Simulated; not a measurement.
Crystal: Ac.

```xyz
1
Lattice="0.0000 2.6555 2.6555 2.6555 0.0000 2.6555 2.6555 2.6555 0.0000" Properties=species:S:1:pos:R:3 pbc="T T T"
Ac    0.0000    0.0000    0.0000
```

Base run:

- Program: an electronic-structure code
- Functional: BLYP
- Potentials or basis: built-in PAW earlier set
- Cutoff: 590 eV (not typed: the program's choice for these potentials)
- k mesh: 9 × 9 × 9
- Occupations: fermi-dirac, width 0.05 eV
- Spin: no spin polarisation

Its results: band gap on the k mesh none (metal or under the smearing width); pressure 9.5 GPa.

The run is repeated on the same cell with these changes: functional from BLYP to RPBE. What comes out?

Band gap on the k mesh none (metal or under the smearing width); pressure 7.5 GPa.

Caveats: spin-orbit coupling is left out, which moves the levels of the heavy elements; the PAW data sets come from PBE, with cores solved anew for the run's functional, which leaves a small shift of forces and pressure.

Wall time of the runs: BLYP band structure, 0.99 s; RPBE band structure, 1 s. They ran on 2 threads of AMD EPYC 9R45 (Zen 5). Each time covers all that its run computed. The hosts were shared with other jobs. The program was a development build.
